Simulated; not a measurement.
# K2S: from supercell energies to defect levels (F interstitial)

Theory: DFT PBE, scalar-relativistic, plane waves, PAW. (420 eV cutoff, 2×2×2 k-mesh, shifted by half a step, Gaussian smearing of 0.01 eV, collinear spin in charge 0 alone)

Host crystal, relaxed:

```
K S
1.0
     0.00000    3.73104    3.73104
     3.73104    0.00000    3.73104
     3.73104    3.73104    0.00000
K S
2 1
Cartesian
  5.5966 5.5966 5.5966
  1.8655 1.8655 1.8655
  0.0000 0.0000 0.0000
```

The F interstitial was set at (0.500, 0.500, 0.500) of the host cell, in a supercell of 48 sites (1662 Å³), relaxed at fixed cell in each charge q. The host's Kohn–Sham gap is 2.32 eV and its static dielectric constant 6.4 (mean). For each charge: the supercell's free energy over the neutral one with q electrons exchanged at the valence band top, F(q) − F(0) + qE_v; the image-charge term; and the term that aligns the potential far from the defect with the host's.

```csv
q,F(q) − F(0) + qE_v (eV),image charge (eV),alignment (eV)
0,0.000,0.000,0.000
-1,0.007,0.275,-0.086
```

Q: Add the terms and find the levels between neighbouring charges, ε(q/q′) = [A(q′) − A(q)]/(q − q′), with and without the two corrections.

A: A(q): 0.000 eV for 0, 0.196 eV for -1.
```
 level corrected (eV over E_v) uncorrected (eV)
(0/-1)                     0.20              0.01
```

As a check, a point charge in a simple cubic cell of this volume has q²αe²/(2εL) = 0.270 q² eV (e² = 14.40 eV Å, α = 2.837, L = 11.85 Å); the shape of the real cell can change it somewhat. The term grows as q², so it pushes donor levels down and acceptor levels up.

Q: Which of these charges is lowest with the Fermi level at the valence band top, at mid-gap and at the conduction band bottom?

A: The line A(q) + qE_F that lies lowest gives the charge: 0 at E_F = 0.00 eV, -1 at E_F = 1.16 eV, -1 at E_F = 2.32 eV. In charge 0 the cell has partly filled levels, from a carrier spread over the host's bands, a defect level that the small cell broadens into a band, or a degenerate defect level that the symmetric start can't split, so the levels beside it are doubtful. Charges beyond those computed could lie lower near the band edges.

Q: The neutral defect forms at -2.60 eV with atoms taken from and returned to the elements. What are the formation energies at those three Fermi levels, and what share of sites would hold the defect at 1200 K with E_F at mid-gap, if the host still stood at that temperature?

A: E_f = E_f(0) + A(q) + qE_F = -2.60, -3.56, -4.72 eV. With E_f this low the dilute formula fails: the defect would form in large numbers and pin the Fermi level, or these chemical potentials lie outside the host's range of stability. This is the F-rich limit; a poorer supply of F, or a competing compound of it, raises E_f. The small cell and the narrow Kohn–Sham gap leave errors of tenths of an eV or more.

Cost: 6 of the runs behind this took 3.8 s to 9 min of wall time each (median 16 s), on 1 to 10 threads of various AMD EPYC, Arm Neoverse and Intel Xeon processors (where recorded). Of these: PBE single point (48 atoms), 7.4 s on 4 threads; PBE relaxation (2 runs, 49 atoms), 46 s to 9 min each on 4 threads. Launch command of the longest: `dft run input.yaml --threads 4 --pin off --max-ram 6144MiB --backend cpu --events-out ev --progress --plain --runs-dir out`. This isn't a like-for-like benchmark. Some machines were shared, and the program was a development build.
